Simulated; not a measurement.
## Relaxation of SiRu

All numbers below come from DFT PBE, scalar-relativistic, plane waves, PAW. Run with 420 eV cutoff, 14×14×14 k-mesh, Gaussian smearing of 0.10 eV, no spin polarisation.

What was changed: uniaxial strain along a, with b, c and atoms relaxed: -6.0 %.

Input:

```yaml
crystal:
  lattice:
    - [2.7598115452, 0.0, 0.0]
    - [0.0, 2.9800092749, 0.0]
    - [0.0, 0.0, 2.9800092749]
  atoms:
    - { symbol: Si, position: [0.5, 0.5, 0.5] }
    - { symbol: Ru, position: [0.0, 0.0, 0.0] }
basis:
  ecutwfc: 420
kpoints:
  mp_grid: { grid: [14, 14, 14] }
hamiltonian:
  xc: pbe
scf:
  occupations: { method: gaussian, width: 0.1 }
output:
  forces: true
  stress: true
  eigenvalues: true
relax:
  adjacent_minimum: "off"
  f_tol: 0.008
  max_steps: 40
  cell: { stress_tol: 0.015, fix: [a, angles] }
```

F is the free energy. Steps run on the plane waves of an earlier cell, but the last one, and at times one on the way, on a freshly chosen basis, so a repeated geometry can differ a little in energy. The held parts of the cell keep their stress, so P needn't end at zero.

Steps:

```csv
step,F − F(1) (eV),largest force component (eV/Å),V (Å³/atom),P (GPa)
1,0.0000,0.000,12.254,10.10
2,-0.0002,0.000,12.219,10.90
3,-0.0002,0.000,12.224,10.79
4,-0.0001,0.000,12.224,10.79
```

Relaxed structure:

```xyz
2
Lattice="2.7598 0.0000 0.0000 0.0000 2.9764 0.0000 0.0000 0.0000 2.9764" Properties=species:S:1:pos:R:3 pbc="T T T"
Si    1.3799    1.4882    1.4882
Ru    0.0000    0.0000    0.0000
```

Symmetry: P4/mmm, No. 123, tetragonal system. Conventional cell: a = 2.976 Å, b = 2.976 Å, c = 2.760 Å, α = 90.00°, β = 90.00°, γ = 90.00°. Si (site symmetry 4/mmm) has 8 Ru at 2.52 Å and 2 Si at 2.76 Å as nearest neighbours. Ru (site symmetry 4/mmm) has 8 Si at 2.52 Å and 2 Ru at 2.76 Å as nearest neighbours.

The run converged. The run took about 40 core-seconds.